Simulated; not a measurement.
**Pressure against volume: ThTe**

```xyz
2
Lattice="3.8270 0.0000 0.0000 0.0000 3.8270 0.0000 0.0000 0.0000 3.8270" Properties=species:S:1:pos:R:3 pbc="T T T"
Th    0.0000    0.0000    0.0000
Te    1.9135    1.9135    1.9135
```

The cell is COD entry 9008792, as deposited and not checked against the literature; nothing was relaxed.

Spin–orbit coupling is left out, though it moves levels of the heavy atoms by tenths of an eV or more.

All numbers are computed: DFT, PBE, all-electron LAPW, scalar-relativistic; DFT, PBE, PAW with the program's default frozen-core files, scalar-relativistic.

For LAPW: a Γ-centred 9×9×9 k mesh, Fermi–Dirac smearing of 0.05 eV, basis error target 0.5 meV/atom, no spin polarisation. PAW takes a cutoff of 420 eV at this cell. The runs share mesh, smearing and spin set-up. Plane-wave (PAW) pressures include the program's estimate of the Pulay term.

The cell above is scaled evenly, with fractional coordinates and shape held.

| V/V(cell) | V (Å³/atom) | P, LAPW (GPa) | P, PAW (GPa) | free energy over the lowest listed, PAW (meV/atom) |
| --- | --- | --- | --- | --- |
| 0.9500 | 26.624 | ? | ? | ? |
| 0.9750 | 27.324 | 4.36 | 4.30 | 16.5 |
| 1.0000 | 28.025 | 1.89 | 1.83 | 3.2 |
| 1.0250 | 28.726 | -0.28 | -0.33 | 0.0 |
| 1.0500 | 29.426 | -2.19 | -2.23 | 5.7 |

(1) Fill in the row V/V(cell) = 0.9500.

(2) What do Birch–Murnaghan fits to the pressures give?

## Answers

(1) P, LAPW (GPa) = 7.18, P, PAW (GPa) = 7.12, free energy over the lowest listed, PAW (meV/atom) = 41.3.

(2) LAPW: V0 = 28.63 Å³/atom, B0 = 84 GPa, B0′ = 4.4; PAW: V0 = 28.61 Å³/atom, B0 = 85 GPa, B0′ = 4.4.

Cost: 10 timed runs behind this (inputs of 2 atoms) took 3.5 to 13 s of wall time each (median 10 s), on one thread of Intel Xeon Platinum 8488C (Sapphire Rapids), where recorded. Some hosts were shared with other jobs. The program was a development build.
